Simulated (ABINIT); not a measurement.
# SnS2 (Berndtite-2T) (P-3m1) in ABINIT: reference runs

Reference runs on SnS2 (Berndtite-2T): the cell as given and a disturbed copy.

Program: ABINIT 10.8.3 (patched build). These are calculated values, not measurements. Logs are shortened: lines on timing, memory, paths and dates and some standing lists are left out, and cuts for length are marked. The log counts tension as positive stress, the text compression.

### 1 Starting point

It takes space group P-3m1 (No. 164, trigonal). The conventional cell has a = 3.639 Å, b = 3.639 Å, c = 5.868 Å, α = 90.00°, β = 90.00°, γ = 120.00°. Around Sn (site symmetry -3m) lie 6 S at 2.56 Å. S (site symmetry 3m) has 3 Sn at 2.56 Å as nearest neighbours.

### 2 Single point, PBE

Input file run.abi:

```
# Pseudopotentials
pp_dirpath "./"
pseudos "Sn.GGA_PBE-JTH.xml, S.GGA_PBE-JTH.xml"

# Structure
structure "poscar:POSCAR"
natom 3

# Plane-wave basis
ecut 22.0
pawecutdg 44.0

# k points
kptopt 1
ngkpt 8 8 5
nshiftk 1
shiftk 0.0 0.0 0.0

# Exchange and correlation
ixc 11

# Bands and occupations
nband 17
occopt 3
tsmear 0.05 eV

# SCF cycle
nstep 100
tolvrs 1.0e-9

# Output
iomode 3
prtwf 0
prtden 0
prteig 0
prtebands 0
enunit 1
```

Input file POSCAR:

```
SnS2
1.0
    3.6390000000      0.0000000000      0.0000000000
   -1.8195000000      3.1514664444      0.0000000000
    0.0000000000      0.0000000000      5.8680000000
Sn S
1 2
Direct
    0.0000000000      0.0000000000      0.0000000000  Sn
    0.6666666667      0.3333333333      0.7500000000  S
    0.3333333333      0.6666666667      0.2500000000  S
```

Potentials or basis: JTH PAW PBE v2.0.

The run is started by

```console
abinit run.abi > log 2>&1
```

run.abo:

```text
.Version 10.8.3 of ABINIT
 Symmetries : space group P-3 m 1 (#164); Bravais hP (primitive hexag.)
================================================================================
 Values of the parameters that define the memory need of the present run
     intxc =       0    ionmov =       0      iscf =      17    lmnmax =      18
     lnmax =       6     mgfft =      48  mpssoang =       3    mqgrid =    3312
     natom =       3  nloc_mem =       2    nspden =       1   nspinor =       1
    nsppol =       1      nsym =      12    n1xccc =       1    ntypat =       2
    occopt =       3   xclevel =       2
       mpw =        2255          nfft =       43200          nkpt =          40
 PAW method is used; the additional fine FFT grid is defined by:
   mgfftf=        72    nfftf =    145800
================================================================================
================================================================================

--------------------------------------------------------------------------------
------------- Echo of variables that govern the present computation ------------
--------------------------------------------------------------------------------
 -outvars: echo values of preprocessed input variables --------
            acell      1.0000000000E+00  1.0000000000E+00  1.0000000000E+00 Bohr
              amu      1.18710000E+02  3.20660000E+01
             ecut      2.20000000E+01 Hartree
           enunit           1
              ixc          11
         kptrlatt        8    0    0      0    8    0      0    0    5
          kptrlen      5.50137070E+01
            natom           3
            nband          17
            ngfft          30      30      48
          ngfftdg          45      45      72
             nkpt          40
            nstep         100
             nsym          12
           ntypat           2
           occopt           3
        pawecutdg      4.40000000E+01 Hartree
         pawxcdev           0
           prtden           0
        prtebands           0
           prteig           0
            prtwf           0
            rprim      6.8767133722E+00  0.0000000000E+00  0.0000000000E+00
                      -3.4383566861E+00  5.9554084749E+00  0.0000000000E+00
                       0.0000000000E+00  0.0000000000E+00  1.1088912907E+01
          spgroup         164
           tolvrs      1.00000000E-09
           tsmear      1.83746611E-03 Hartree
            typat      1  2  2
           useylm           1
           xangst      0.0000000000E+00  0.0000000000E+00  0.0000000000E+00
                       1.8195000000E+00  1.0504888148E+00  4.4010000000E+00
                      -3.0233691574E-16  2.1009776296E+00  1.4670000000E+00
            xcart      0.0000000000E+00  0.0000000000E+00  0.0000000000E+00
                       3.4383566861E+00  1.9851361583E+00  8.3166846801E+00
                      -5.7133396851E-16  3.9702723166E+00  2.7722282267E+00
             xred      0.0000000000E+00  0.0000000000E+00  0.0000000000E+00
                       6.6666666667E-01  3.3333333333E-01  7.5000000000E-01
                       3.3333333333E-01  6.6666666667E-01  2.5000000000E-01
            znucl       50.00000   16.00000

================================================================================

 chkinp: Checking input parameters for consistency.

================================================================================
== DATASET  1 ==================================================================

--- !DatasetInfo
iteration_state: {dtset: 1, }
dimensions: {natom: 3, nkpt: 40, mband: 17, nsppol: 1, nspinor: 1, nspden: 1, mpw: 2255, }
cutoff_energies: {ecut:  22.0, pawecutdg:  44.0, }
electrons: {nelect:   2.60000000E+01, charge:   0.00000000E+00, occopt:   3.00000000E+00, tsmear:   1.83746611E-03, }
meta: {optdriver: 0, ionmov: 0, optcell: 0, iscf: 17, paral_kgb: 0, }
...

 Exchange-correlation functional for the present dataset will be:
  GGA: Perdew-Burke-Ernzerhof functional - ixc=11
  J.P.Perdew, K.Burke, M.Ernzerhof, PRL 77, 3865 (1996)

 Real(R)+Recip(G) space primitive vectors, cartesian coordinates (Bohr,Bohr^-1):
 R(1)=  6.8767134  0.0000000  0.0000000  G(1)=  0.1454183  0.0839573  0.0000000
 R(2)= -3.4383567  5.9554085  0.0000000  G(2)=  0.0000000  0.1679146  0.0000000
 R(3)=  0.0000000  0.0000000 11.0889129  G(3)=  0.0000000  0.0000000  0.0901802
 Unit cell volume ucvol=  4.5413131E+02 bohr^3
 Angles (23,13,12)=  9.00000000E+01  9.00000000E+01  1.20000000E+02 degrees

 Coarse grid specifications (used for wave-functions):

 getcut: wavevector=  0.0000  0.0000  0.0000  ngfft=  30  30  48
         ecut(hartree)=     22.000   => boxcut(ratio)=   2.05010

 Fine grid specifications (used for densities):

 getcut: wavevector=  0.0000  0.0000  0.0000  ngfft=  45  45  72
         ecut(hartree)=     44.000   => boxcut(ratio)=   2.14279

--- Pseudopotential description ------------------------------------------------
- pspini: atom type   1  psp file is ./Sn.GGA_PBE-JTH.xml
 Pseudopotential format is: paw10
 basis_size (lnmax)=  6 (lmn_size= 18), orbitals=   0   0   1   1   2   2
 Spheres core radius: rc_sph= 2.51086398
 Shapefunction is BESSEL type: shapef(r,l)=aa(1,l)*jl(q(1,l)*r)+aa(2,l)*jl(q(2,l)*r)
 Radius for shape functions =  1.40702157
 Compensation charge density is not taken into account in XC energy/potential

- pspini: atom type   2  psp file is ./S.GGA_PBE-JTH.xml
 Pseudopotential format is: paw10
 basis_size (lnmax)=  4 (lmn_size=  8), orbitals=   0   0   1   1
 Spheres core radius: rc_sph= 1.90380259
 Shapefunction is SIN type: shapef(r)=[sin(pi*r/rshp)/(pi*r/rshp)]**2
 Radius for shape functions =  1.40128485
 Compensation charge density is not taken into account in XC energy/potential

   8.36965218E+02                                ecore*ucvol(ha*bohr**3)
--------------------------------------------------------------------------------

[... 7 lines left out ...]

     iter   Etot(hartree)      deltaE(h)  residm     nres2
 ETOT  1  -90.311350765978    -9.031E+01 1.663E-01 4.762E+00
 ETOT  2  -90.400356345878    -8.901E-02 4.505E-02 1.111E+00
 ETOT  3  -90.399947795796     4.086E-04 1.091E-02 8.903E-02
 ETOT  4  -90.400047165935    -9.937E-05 2.745E-03 4.935E-03
 ETOT  5  -90.400074952190    -2.779E-05 2.827E-03 1.779E-04
 ETOT  6  -90.400077389316    -2.437E-06 1.198E-03 3.587E-05
 ETOT  7  -90.400078183717    -7.944E-07 9.855E-04 2.224E-06
 ETOT  8  -90.400078222180    -3.846E-08 9.796E-04 5.183E-07
 ETOT  9  -90.400078231917    -9.736E-09 8.323E-04 9.193E-08
 ETOT 10  -90.400078233042    -1.126E-09 6.771E-04 6.091E-09
 ETOT 11  -90.400078233141    -9.861E-11 5.041E-04 2.092E-09
 ETOT 12  -90.400078233152    -1.130E-11 3.632E-04 1.118E-10

 At SCF step   12       nres2   =  1.12E-10 < tolvrs=  1.00E-09 =>converged.

 Cartesian components of stress tensor (hartree/bohr^3)
  sigma(1 1)= -1.51271069E-04  sigma(3 2)=  0.00000000E+00
  sigma(2 2)= -1.51271070E-04  sigma(3 1)=  0.00000000E+00
  sigma(3 3)= -1.33790488E-04  sigma(2 1)=  0.00000000E+00

--- !ResultsGS
iteration_state: {dtset: 1, }
comment   : Summary of ground state results
lattice_vectors:
- [  6.8767134,   0.0000000,   0.0000000, ]
- [ -3.4383567,   5.9554085,   0.0000000, ]
- [  0.0000000,   0.0000000,  11.0889129, ]
lattice_lengths: [   6.87671,    6.87671,   11.08891, ]
lattice_angles: [ 90.000,  90.000, 120.000, ] # degrees, (23, 13, 12)
lattice_volume:   4.5413131E+02
convergence: {deltae: -1.130E-11, res2:  1.118E-10, residm:  3.632E-04, diffor: null, }
etotal    :  -9.04000782E+01
entropy   :   0.00000000E+00
fermie    :   1.95621601E-01
cartesian_stress_tensor: # hartree/bohr^3
- [ -1.51271069E-04,   0.00000000E+00,   0.00000000E+00, ]
- [  0.00000000E+00,  -1.51271070E-04,   0.00000000E+00, ]
- [  0.00000000E+00,   0.00000000E+00,  -1.33790488E-04, ]
pressure_GPa:   4.2791E+00
xred      :
- [  0.0000E+00,   0.0000E+00,   0.0000E+00, Sn]
- [  6.6667E-01,   3.3333E-01,   7.5000E-01,  S]
- [  3.3333E-01,   6.6667E-01,   2.5000E-01,  S]
cartesian_forces: # hartree/bohr
- [ -0.00000000E+00,   1.20569182E-28,  -2.89120579E-19, ]
- [ -7.83119807E-29,   2.56209511E-28,  -4.75542499E-03, ]
- [  7.83119807E-29,  -3.76778693E-28,   4.75542499E-03, ]
force_length_stats: {min:   2.89120579E-19, max:   4.75542499E-03, mean:   3.17028333E-03, }
...

 Integrated electronic density in atomic spheres:
 ------------------------------------------------
 Atom  Sphere_radius  Integrated_density
    1        2.51086         11.90984922
    2        1.90380          3.55375247
    3        1.90380          3.55375247

================================================================================

 ----iterations are completed or convergence reached----

 Mean square residual over all n,k,spin=   15.641E-07; max=  36.320E-05
 reduced coordinates (array xred) for    3 atoms
       0.000000000000      0.000000000000      0.000000000000
       0.666666666667      0.333333333333      0.750000000000
       0.333333333333      0.666666666667      0.250000000000
 rms dE/dt=  2.4858E-02; max dE/dt=  5.2732E-02; dE/dt below (all hartree)
    1       0.000000000000      0.000000000000      0.000000000000
    2       0.000000000000     -0.000000000000      0.052732493590
    3      -0.000000000000      0.000000000000     -0.052732493590

 cartesian coordinates (angstrom) at end:
    1      0.00000000000000     0.00000000000000     0.00000000000000
    2      1.81950000000000     1.05048881480000     4.40100000000000
    3     -0.00000000000000     2.10097762960000     1.46700000000000

 cartesian forces (hartree/bohr) at end:
    1     -0.00000000000000     0.00000000000000    -0.00000000000000
    2     -0.00000000000000     0.00000000000000    -0.00475542499369
    3      0.00000000000000    -0.00000000000000     0.00475542499369
 frms,max,avg= 2.2417288E-03 4.7554250E-03   0.000E+00  0.000E+00  0.000E+00 h/b

 cartesian forces (eV/Angstrom) at end:
    1     -0.00000000000000     0.00000000000000    -0.00000000000000
    2     -0.00000000000000     0.00000000000000    -0.24453378506982
    3      0.00000000000000    -0.00000000000000     0.24453378506982
 frms,max,avg= 1.1527433E-01 2.4453379E-01   0.000E+00  0.000E+00  0.000E+00 e/A
 length scales=  1.000000000000  1.000000000000  1.000000000000 bohr
              =  0.529177210544  0.529177210544  0.529177210544 angstroms
 Fermi (or HOMO) energy (eV) =   5.32313   Average Vxc (eV)=  -9.74643
 Eigenvalues (   eV  ) for nkpt=  40  k points:
 kpt#   1, nband= 17, wtk=  0.00313, kpt=  0.0000  0.0000  0.0000 (reduced coord)
 -16.37443  -16.37443  -16.33631  -16.30573  -16.30573   -9.29612   -7.20753   -1.07866
   3.92707    3.92707    4.21781    4.21781    4.58140    6.55559    8.22940   10.01906
  10.01906
 prteigrs : prtvol=0 or 1, do not print more k-points.

--- !EnergyTerms
iteration_state     : {dtset: 1, }
comment             : Components of total free energy in Hartree
kinetic             :  2.07112741649750E+01
hartree             :  3.57484276307394E+01
xc                  : -1.42365550467343E+01
Ewald energy        : -5.87863436535504E+01
psp_core            :  1.84300265133419E+00
local_psp           : -9.55263197616671E+01
PAW spherical_terms :  1.98464380263920E+01
internal            : -9.04000759885111E+01
'-kT*entropy'       : -1.64908118360143E-09
total_energy        : -9.04000759901602E+01
total_energy_eV     : -2.45991138443428E+03
...

--- !EnergyTermsDC
iteration_state     : {dtset: 1, }
comment             : '"Double-counting" decomposition of free energy'
band_energy         : -6.24312948658041E+00
Ewald energy        : -5.87863436535504E+01
psp_core            :  1.84300265133419E+00
xc_dc               : -3.78593937387218E+01
PAW spherical_terms :  1.06457859960153E+01
internal            : -9.04000782315031E+01
'-kT*entropy'       : -1.64908118360143E-09
total_energy_dc     : -9.04000782331522E+01
total_energy_dc_eV  : -2.45991144546920E+03
...

--- !EnergyTermsWithPAWCore
iteration_state     : {dtset: 1, }
comment             : 'Components of total free energy, including PAW core contributions'
Total energy        : -6.97577015232369E+03
Total energy DC     : -6.97577015456668E+03
Total energy (eV)   : -1.89820375978066E+05
Total energy DC (eV): -1.89820376039100E+05
...

 Cartesian components of stress tensor (hartree/bohr^3)
  sigma(1 1)= -1.51271069E-04  sigma(3 2)=  0.00000000E+00
  sigma(2 2)= -1.51271070E-04  sigma(3 1)=  0.00000000E+00
  sigma(3 3)= -1.33790488E-04  sigma(2 1)=  0.00000000E+00

-Cartesian components of stress tensor (GPa)         [Pressure=  4.2791E+00 GPa]
- sigma(1 1)= -4.45054852E+00  sigma(3 2)=  0.00000000E+00
- sigma(2 2)= -4.45054852E+00  sigma(3 1)=  0.00000000E+00
- sigma(3 3)= -3.93625205E+00  sigma(2 1)=  0.00000000E+00

== END DATASET(S) ==============================================================
================================================================================

 -outvars: echo values of variables after computation  --------
            acell      1.0000000000E+00  1.0000000000E+00  1.0000000000E+00 Bohr
           etotal     -9.0400078233E+01
            fcart     -0.0000000000E+00  1.2056918164E-28 -2.8912057933E-19
                      -7.8311980664E-29  2.5620951099E-28 -4.7554249937E-03
                       7.8311980664E-29 -3.7677869264E-28  4.7554249937E-03
            rprim      6.8767133722E+00  0.0000000000E+00  0.0000000000E+00
                      -3.4383566861E+00  5.9554084749E+00  0.0000000000E+00
                       0.0000000000E+00  0.0000000000E+00  1.1088912907E+01
           strten     -1.5127106949E-04 -1.5127106956E-04 -1.3379048781E-04
                       0.0000000000E+00  0.0000000000E+00  0.0000000000E+00
           xangst      0.0000000000E+00  0.0000000000E+00  0.0000000000E+00
                       1.8195000000E+00  1.0504888148E+00  4.4010000000E+00
                      -3.0233691574E-16  2.1009776296E+00  1.4670000000E+00
             xred      0.0000000000E+00  0.0000000000E+00  0.0000000000E+00
                       6.6666666667E-01  3.3333333333E-01  7.5000000000E-01
                       3.3333333333E-01  6.6666666667E-01  2.5000000000E-01
 Calculation completed.
```

It took 54 s on 1 thread of Arm Neoverse V1, shared host; peak memory 0.16 GiB.

Results:

```yaml
Free_energy: -2459.9114 eV
Pressure: 4.3 GPa
Largest_force: 0.245 eV/Å
Band_gap_on_the_k_mesh: 1.46 eV, indirect (least direct gap 1.94 eV)
Valence_electrons_inside_the_program's_atomic_spheres: Sn 11.91; S 3.55
```

Forces in eV/Å, atoms in the order of the input:
```
Sn   0.000  0.000  0.000
S    0.000  0.000 -0.245
S    0.000  0.000  0.245
```

Stress tensor (GPa, compression positive):
```
4.45 0.00 0.00
0.00 4.45 0.00
0.00 0.00 3.94
```

Levels at points of the mesh, in eV from the valence-band top:
```
           k point  band 11  band 12  band 13  band 14  band 15  band 16
(0.00, 0.00, 0.00)    -0.36    -0.36     0.00     1.97     3.65     5.44
(0.50, 0.00, 0.00)    -2.57    -1.04    -0.29     1.73     4.47     5.93
```

Caveat: spin-orbit coupling is left out, which moves the levels of the heavy elements; an odd mesh through Γ misses points on the zone boundary, where band edges often lie; this functional lacks dispersion, which binds the layers, so the pressure and a relaxed spacing across them are unreliable.

### 3 Single point, PBE (atoms moved at random, drawn with an rms of 0.05 Å)

Input file run.abi:

```
pp_dirpath "./"
pseudos "Sn.GGA_PBE-JTH.xml, S.GGA_PBE-JTH.xml"

acell 3.639 3.639 5.868 Angstrom
rprim
     1.0000000000     0.0000000000     0.0000000000
    -0.5000000000     0.8660254038     0.0000000000
     0.0000000000     0.0000000000     1.0000000000
ntypat 2
znucl 50 16
natom 3
typat 1 2 2
xred
    -0.0098440000    -0.0114760000     0.0045100000
     0.6603150000     0.3325520000     0.7489740000
     0.3361340000     0.6677450000     0.2445990000
chkprim 0
chksymtnons 0
tolsym 1.0e-6

ecut 22.0
pawecutdg 44.0

kptopt 1
ngkpt 8 8 5
nshiftk 1
shiftk 0.0 0.0 0.0

ixc 11

nband 17
occopt 3
tsmear 0.05 eV

nstep 100
tolvrs 1.0e-9

iomode 3
prtwf 0
prtden 0
prteig 0
prtebands 0
```

Potentials or basis: JTH PAW PBE v2.0.

The run is started by

```console
abinit run.abi > log 2>&1
```

Wall time 3.6 min (1 thread of Arm Neoverse V1, shared host); peak memory 0.3 GiB.

The run converged. Its results:

```
Free energy                                           : -2459.8780 eV
Pressure                                              : 5.0 GPa
Largest force                                         : 0.887 eV/Å
Band gap on the k mesh                                : 1.46 eV, indirect (least direct gap 1.94 eV)
Valence electrons inside the program's atomic spheres : Sn 11.93; S 3.56, 3.59
```

Forces in eV/Å, atoms in the order of the input:
```
Sn   0.094  0.268 -0.841
S    0.048 -0.101  0.004
S   -0.142 -0.166  0.837
```

Stress tensor (GPa, compression positive):
```
 5.18  0.11 -0.55
 0.11  4.92 -0.18
-0.55 -0.18  4.95
```

Levels at points of the mesh, in eV from the valence-band top:
| k point | band 11 | band 12 | band 13 | band 14 | band 15 | band 16 |
| --- | --- | --- | --- | --- | --- | --- |
| (0.00, 0.00, 0.00) | -0.34 | -0.25 | 0.00 | 1.97 | 3.62 | 5.34 |
| (0.50, 0.00, 0.00) | -2.64 | -0.96 | -0.29 | 1.71 | 4.47 | 5.90 |
| (0.00, 0.50, 0.00) | -2.66 | -1.02 | -0.29 | 1.71 | 4.44 | 6.00 |
| (0.50, 0.50, 0.00) | -2.66 | -1.06 | -0.30 | 1.71 | 4.46 | 6.00 |

Caveat: spin-orbit coupling is left out, which moves the levels of the heavy elements; an odd mesh through Γ misses points on the zone boundary, where band edges often lie.
